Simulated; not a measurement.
## ScAu$_{2}$ (I4/mmm): electronic heat capacity and spin susceptibility from the density of states

All numbers below come from DFT PBE, scalar-relativistic, plane waves, PAW.

Cutoff 420 eV; k points 16×16×16 on the computed 3-atom cell (Γ-centred); Gaussian smearing, width 0.10 eV; no spin polarisation.

Relaxed cell: I4/mmm, a = 3.570 Å, b = 3.570 Å, c = 8.815 Å, α = 90.00°, β = 90.00°, γ = 90.00°, 3 atoms in the primitive cell. Whether it is the stable form of this composition wasn't checked.

The density of states at the Fermi level is 1.103 states/eV in the cell of 3 atoms (1 formula unit; both spins, tetrahedra on a 24×24×24 mesh).

**Question.** What Sommerfeld coefficient and Pauli susceptibility does this give?

**Answer.** Per formula unit N(E_F) = 1.103 states/eV. γ = (π²/3) k_B² N(E_F) N_A = 2.357 mJ/(mol K²) per state/eV, so γ = 2.6 mJ/(mol K²), a mole of formula units. χ_P = μ_B² N(E_F) N_A = 3.23×10⁻⁵ emu/mol per state/eV gives 3.6×10⁻⁵ emu/mol. This is the bare band result: a measured γ of the same phase is as a rule larger by a factor 1 + λ from phonons and spin fluctuations, the spin part of χ is larger by the Stoner factor, and a measured χ also holds orbital and core terms. N(E_F) at one energy is sensitive to the mesh where the density of states has sharp peaks.

Spin-orbit coupling is left out, which matters for the bands of heavy elements.

Cost: 1 run of about 1.6 core-minutes, on Intel Xeon Platinum 8375C (Ice Lake) (shared hosts).